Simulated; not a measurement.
The system is KNi2S2.

```xyz
5
Lattice="-1.8955 1.8955 6.4145 1.8955 -1.8955 6.4145 1.8955 1.8955 -6.4145" Properties=species:S:1:pos:R:3 pbc="T T T"
Ni    1.8955    0.0000    3.2073
Ni    0.0000    1.8955    3.2073
K     0.0000    0.0000    0.0000
S     0.0000    0.0000    8.2106
S     0.0000    0.0000    4.6184
```

* Program: an electronic-structure code
* Task: relaxation of cell and atoms
* Functional: revPBE
* Dispersion: D4
* Potentials or basis: built-in PAW
* Cutoff: 420 eV (not typed: the program's choice for these potentials)
* k mesh: 10 × 10 × 10
* Occupations: fermi-dirac, width 0.05 eV
* Spin: collinear spin, ferromagnetic start
* Starting moments: [1.0, 1.0, 0.0, 0.0, 0.0] μB

At the start: volume 18.44 Å³/atom.

Question: How do energy, volume and symmetry change on relaxing?

Answer: It ends after 6 steps and the volume is 17.87 Å³/atom (-3.1 %); space group I4/mmm (No. 139, to 0.05 Å); moment 2.06 μB per cell.

The path:
| step | energy change (eV) | largest force (eV/Å) | volume (Å³) |
| --- | --- | --- | --- |
| 1 | 0.0000 | 1.1855 | 92.19 |
| 2 | -0.1475 | 0.5304 | 93.15 |
| 3 | -0.1988 | 0.0950 | 90.75 |
| 4 | -0.2022 | 0.0044 | 89.88 |
| 5 | -0.2026 | 0.0014 | 89.34 |
| 6 | -0.2019 | 0.0015 | 89.34 |

Final structure:
```yaml
crystal:
  lattice:
    - [-1.84107, 1.84107, 6.58915]
    - [1.84107, -1.84107, 6.58915]
    - [1.84107, 1.84107, -6.58915]
  atoms:
    - { symbol: Ni, position: [0.25000, 0.75000, 0.50000] }
    - { symbol: Ni, position: [0.75000, 0.25000, 0.50000] }
    - { symbol: K, position: [0.00000, 0.00000, 0.00000] }
    - { symbol: S, position: [0.64883, 0.64883, 0.00000] }
    - { symbol: S, position: [0.35117, 0.35117, 0.00000] }
```

Caveat: the plane-wave basis is chosen anew once the cell has moved, so the energies of steps on either side of that aren't comparable; pairwise dispersion overbinds metals, which lowers pressure and volume; the PAW data sets come from PBE, with cores solved anew for the run's functional, which leaves a small shift of forces and pressure.

The revPBE+D4 cell relaxation behind this (5 atoms in its input) took 49 s on 2 threads of AMD EPYC 9R45 (Zen 5), with a peak memory of 0.82 GiB. Command: `dft run input.yaml --threads 2 --pin off --max-ram 5632MiB --backend cpu --events-out ev --progress --plain --runs-dir out`. The host was shared, and the program was a development build.
